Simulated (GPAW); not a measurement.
Sb:

```
CELL_PARAMETERS angstrom
0.17336 2.38853 2.49587
2.41731 0.06469 2.60454
2.32045 2.40035 0.16154
ATOMIC_POSITIONS crystal
Sb 0.00000 0.00000 0.00000
```

This isn't the form of Sb at room conditions, which is rhombohedral.

The cell isn't the ideal one: cell sheared at random, sigma 0.03, atoms nudged by 0.01 Å.

* Program: GPAW 26.7.0
* Task: relaxation of cell and atoms
* Functional: r2SCAN
* Dispersion: D4
* Potentials or basis: GPAW PAW data sets (gpaw-data 1.2.1)
* Cutoff: 600 eV
* Basis: pw
* k mesh: 6 × 6 × 6
* Occupations: fermi-dirac, width 0.05 eV
* Spin: no spin polarisation

At the start: pressure 1.0 GPa; volume 26.53 Å³/atom.

Q: Where does the relaxation end?

A: Over 19 steps the energy falls by 100.1 meV/atom and the volume is 26.78 Å³/atom (+1.0 %); space group C2/m (No. 12, to 0.05 Å).

Step by step:
```
step  energy change (eV)  largest force (eV/Å)  pressure (GPa)  volume (Å³)
   1              0.0000                0.0000            0.98        26.53
   2             -0.0120                0.0000            0.34        26.71
   3              0.0521                0.0000           -6.13        30.65
   4             -0.0105                0.0000           -3.40        28.65
   5              0.0295                0.0000            4.56        25.34
   6             -0.0434                0.0000           -1.58        27.49
   7             -0.0507                0.0000           -0.76        27.04
   8             -0.0581                0.0000           -0.45        26.85
   9             -0.0547                0.0000            0.58        26.57
  10             -0.0710                0.0000           -0.42        26.89
  11             -0.0823                0.0000           -2.03        27.60
  12             -0.0922                0.0000           -1.22        27.23
  13             -0.0955                0.0000           -0.93        27.11
  14             -0.0966                0.0000            0.31        26.70
  15             -0.0974                0.0000            0.10        26.77
  16             -0.0989                0.0000           -0.47        26.98
  17             -0.0997                0.0000            0.23        26.70
  18             -0.1001                0.0000            0.01        26.78
  19             -0.1001                0.0000           -0.03        26.78
```

Final structure:
```
Sb
1.0
     0.21918    2.06598    2.52682
     2.79731   -0.01860    2.71342
     2.58705    2.05903    0.20225
Sb
1
Cartesian
  0.0000 0.0000 0.0000
```

Caveat: the k mesh is coarse (spacing up to 0.40 Å⁻¹), so the values aren't converged; the real-space grid changes only in steps as the cell moves; the PAW data sets were made with another functional, which shifts forces and pressure a little; pairwise dispersion overbinds metals, which lowers pressure and volume.

Run time: the r2SCAN+D4 cell relaxation behind this needed 19 min of wall time on one thread of Intel Xeon 6975P-C (Granite Rapids). The host was shared with other jobs.
